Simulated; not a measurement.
Runs of the program on SrCo2P2. It takes space group I4/mmm (No. 139, tetragonal). Conventional cell: a = 3.794 Å, b = 3.794 Å, c = 11.610 Å, α = 90.00°, β = 90.00°, γ = 90.00°. Sr (site symmetry 4/mmm) has 8 P at 3.18 Å and 8 Co at 3.47 Å as nearest neighbours. Around Co (site symmetry -4m2) lie 4 P at 2.24 Å. P (site symmetry 4mm) is surrounded by 4 Co at 2.24 Å.

| task | level | spin | k mesh | cutoff (eV) | smearing | points for each segment of the path | gap on the mesh (eV) | pressure (GPa) | moment (μB) | largest force (eV/Å) |
| --- | --- | --- | --- | --- | --- | --- | --- | --- | --- | --- |
| band structure | r2SCAN | collinear, ferromagnetic start | 10 × 10 × 10 | 500 | fermi-dirac 0.05 eV | 14 | none | -4.2 | 0.95 | 1.18 |
| single point | PBE | collinear, ferromagnetic start | 10 × 10 × 10 | 420 | gaussian 0.013 eV | - | none | -2.2 | (a) | 0.63 |
| band structure | r2SCAN | non-collinear, ferromagnetic start, SOC | 7 × 7 × 7 | 500 | fermi-dirac 0.05 eV | 14 | none | -4.2 | (b) | 1.16 |
| single point | PBE | collinear, ferromagnetic start | 10 × 10 × 10 | 420 | gaussian 0.014 eV | - | none | -2.2 | 0.66 | 0.63 |

Alike in all rows: potentials or basis built-in PAW; cell as given.

Problem. Estimate the missing entries.

Solution. (a) 0.65; (b) 1.05.

Caveats: the magnetic or orbital state may not be the lowest (some runs); the PAW data sets come from PBE, with cores solved anew for the run's functional, which leaves a small shift of forces and pressure (some runs); forces of over 1 eV/Å show positions far from the minimum, so gaps and moduli don't describe the material at rest (some runs).

A k mesh can miss the band edges, and rows without SOC leave out spin-orbit coupling on Sr.

A gap of «none» marks a metal or a gap under the smearing width.

Wall times with 5 atoms in the input: PBE single point (2 runs), 9.7 to 9.8 s each; r2SCAN band structure, 45 s; r2SCAN band structure with spin-orbit coupling, 3.2 min. They ran on 2 threads of AMD EPYC 9R45 (Zen 5). Launch command: `dft run input.yaml --threads 2 --pin off --max-ram 5632MiB --backend cpu --events-out ev --progress --plain --runs-dir out`. This isn't a like-for-like benchmark. The hosts were shared with other jobs. The program was a development build.
